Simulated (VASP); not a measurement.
A run of VASP 6.6.1:

Contents of INCAR:

```
PREC     = Accurate       # precision mode
ENCUT    = 520            # plane-wave cutoff, eV
EDIFF    = 1E-6           # SCF threshold, eV
ISMEAR   = 0              # smearing method
SIGMA    = 0.1            # smearing width, eV
LREAL    = F              # projectors in reciprocal space
LASPH    = T              # aspherical terms in the spheres
NELM     = 100            # most SCF steps
ALGO     = Fast           # electronic algorithm
ISIF     = 2              # what is computed and relaxed
LWAVE    = F              # write WAVECAR
LCHARG   = T              # write CHGCAR
GGA      = PE             # functional
LELF     = T              # ELF
LVHAR    = T            
NBANDS   = 31             # bands
```

Contents of KPOINTS:

```
Automatic mesh
0
Gamma
  12 12 12
```

POSCAR

```
InAg3
1.0
    4.2351940599      0.0000000000      0.0000000000
    0.0000000000      4.2351940599      0.0000000000
    0.0000000000      0.0000000000      4.2351940599
In Ag
1 3
Direct
    0.0000000000      0.0000000000      0.0000000000
    0.0000000000      0.5000000000      0.5000000000
    0.5000000000      0.5000000000      0.0000000000
    0.5000000000      0.0000000000      0.5000000000
```

Potentials or basis: VASP PAW PBE potentials, release 64 (In_d, Ag).

The run is started by

```bash
$ cat potpaw_PBE.64/In_d/POTCAR potpaw_PBE.64/Ag/POTCAR > POTCAR
$ mpirun -np 1 vasp_std > vasp.out
```

Hardware: 1 thread of Intel(R) Xeon(R) 6975P-C (Granite Rapids), on a shared host.

Estimate the wall time of this run.

Wall time 60 s on 1 thread of Intel(R) Xeon(R) 6975P-C (Granite Rapids) (shared host), peak memory 0.3 GiB. Counts: scf iterations 16, k points 84.
